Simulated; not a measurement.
# Relaxation of YTe

These are results of an electronic-structure code, DFT PBEsol, scalar-relativistic, plane waves, PAW, not measurements. (420 eV cutoff, 12×12×10 k-mesh, Gaussian smearing of 0.10 eV, no spin polarisation)

What was changed: biaxial strain in the a-b plane, c and atoms relaxed: +1.5 %.

Command:

```bash
dft run input.yaml --threads 1 --pin off --max-ram 2560MiB --backend cpu --events-out ev --progress --plain --runs-dir out
```

Input:

```yaml
crystal:
  lattice:
    - [3.0853926071, 3.0853926071, 0.0]
    - [-3.0853926071, 3.0853926071, 0.0]
    - [0.0, 0.0, 6.0248750219]
  atoms:
    - { symbol: "Y", position: [0.0, 0.0, 0.0] }
    - { symbol: "Y", position: [0.5, 0.5, 0.5] }
    - { symbol: Te, position: [0.5, 0.5, 0.0] }
    - { symbol: Te, position: [0.0, 0.0, 0.5] }
basis:
  ecutwfc: 420
kpoints:
  mp_grid: { grid: [12, 12, 10] }
hamiltonian:
  xc: pbesol
scf:
  occupations: { method: gaussian, width: 0.1 }
output:
  forces: true
  stress: true
  eigenvalues: true
relax:
  adjacent_minimum: "off"
  f_tol: 0.008
  max_steps: 40
  cell: { stress_tol: 0.015, fix: [a, b, gamma] }
```

F is the free energy. Steps run on the plane waves of an earlier cell, but the last one, and at times one on the way, on a freshly chosen basis, so a repeated geometry can differ a little in energy. The held parts of the cell keep their stress, so P needn't end at zero.

Steps:

| step | F − F(1) (eV) | largest force component (eV/Å) | V (Å³/atom) | P (GPa) |
| --- | --- | --- | --- | --- |
| 1 | 0.0000 | 0.000 | 28.677 | -1.26 |
| 2 | -0.0007 | 0.000 | 29.013 | -2.05 |
| 3 | -0.0026 | 0.000 | 28.866 | -1.72 |
| 4 | -0.0026 | 0.000 | 28.860 | -1.70 |
| 5 | -0.0027 | 0.000 | 28.860 | -1.70 |

Relaxed structure:

```xyz
4
Lattice="3.0854 3.0854 0.0000 -3.0854 3.0854 0.0000 0.0000 0.0000 6.0632" Properties=species:S:1:pos:R:3 pbc="T T T"
Y     0.0000    0.0000    0.0000
Y     0.0000    3.0854    3.0316
Te    0.0000    3.0854    0.0000
Te    0.0000    0.0000    3.0316
```

The structure is tetragonal, space group I4/mmm (No. 139). Conventional cell: a = 4.363 Å, b = 4.363 Å, c = 6.063 Å, α = 90.00°, β = 90.00°, γ = 90.00°. Y (site symmetry 4/mmm) is surrounded by 6 Te at 3.03 to 3.09 Å. Around Te (site symmetry 4/mmm) lie 6 Y at 3.03 to 3.09 Å.

The run converged. The run took 45 s on 1 thread of AMD EPYC 9R45 96-Core Processor (Zen 5), on a shared host, peak memory 0.78 GiB.